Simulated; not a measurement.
**TaRu: the effect of functional**

TaRu:

```
Ta Ru
1.0
     3.01174    0.00000    0.00000
     0.00000    3.01174    0.00000
     0.00000    0.00000    3.34320
Ta Ru
1 1
Direct
  0.50000 0.50000 0.50000
  0.00000 0.00000 0.00000
```

The cell isn't the ideal one: volume scaled by 0.96.

Alike in all runs:

```yaml
Program: an electronic-structure code
Task: single point
Potentials_or_basis: all-electron LAPW, scalar-relativistic
Basis_error_allowed: 0.001 eV/atom
k_mesh: 9 × 9 × 8
Occupations: fermi-dirac, width 0.05 eV
Spin: no spin polarisation
```

Problem. One run gave: pressure 10.7 GPa. Which functional did it use?
A. r2SCAN
B. PBEsol
C. LDA

Solution. A.

```csv
functional,cutoff,pressure (GPa)
LDA,283 eV (chosen from the basis error),0.4
PBEsol,283 eV (chosen from the basis error),6.2
r2SCAN,284 eV (chosen from the basis error),10.7
```

Timing: 3 timed runs behind this (inputs of 2 atoms) needed 35 to 40 s of wall time each, on one thread of AMD EPYC 7R43 (Zen 3). The hosts were shared, and the program was a development build.
